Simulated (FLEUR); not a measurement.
YSb:

```
CELL_PARAMETERS angstrom
0.00000 3.09500 3.09500
3.09500 0.00000 3.09500
3.09500 3.09500 0.00000
ATOMIC_POSITIONS crystal
Sb 0.00000 0.00000 0.00000
Y 0.50000 0.50000 0.50000
```

```yaml
Program: FLEUR MaX-R8.1 (later development tree)
Task: single point
Functional: PBEsol
Potentials_or_basis: all-electron
Basis: FLAPW
Kmax: 4.1 1/bohr
k_mesh: 8 × 8 × 8
Occupations: fermi-dirac, width 0.05 eV
Spin: no spin polarisation
Gmax: 12.7 1/bohr
Muffin-tin_radii: Sb 2.49, Y 2.66 bohr
lmax: Sb 10, Y 10
lnonsphr: Sb 10, Y 10
Local_orbitals_a_species: Sb 6, Y 5
Max_iterations: 60
Mixing_factor: 0.05
Mixer: Anderson
Mixer_history: 15
```

On this cell: largest force zero by symmetry; band gap on the k mesh none (metal or under the smearing width).

The same run follows on a disturbed copy (atoms moved at random, drawn with an rms of 0.05 Å):

```xyz
2
Lattice="0.0000 3.0950 3.0950 3.0950 0.0000 3.0950 3.0950 3.0950 0.0000" Properties=species:S:1:pos:R:3 pbc="T T T"
Sb   -0.0120   -0.0317   -0.0139
Y     3.1094    3.1254    3.1052
```

Problem. What does the disturbed cell give?

Solution. The energy (extrapolated to zero smearing) moves by +6.1 meV/atom; largest force 0.339 eV/Å; band gap on the k mesh none (metal or under the smearing width).

Forces in eV/Å, atoms in the order of the input:
```
Sb   0.124  0.294  0.113
Y   -0.124 -0.294 -0.113
```

Run times: of two timed runs behind this (PBEsol single point; inputs of 2 atoms), the shorter took 82 s of wall time and the longer 28 min, on one thread of Arm Neoverse V1. Launch command: `inpgen -f crystal.txt -profile fastHighL; fleur_MPI`. The hosts were shared with other jobs, which can slow a run.
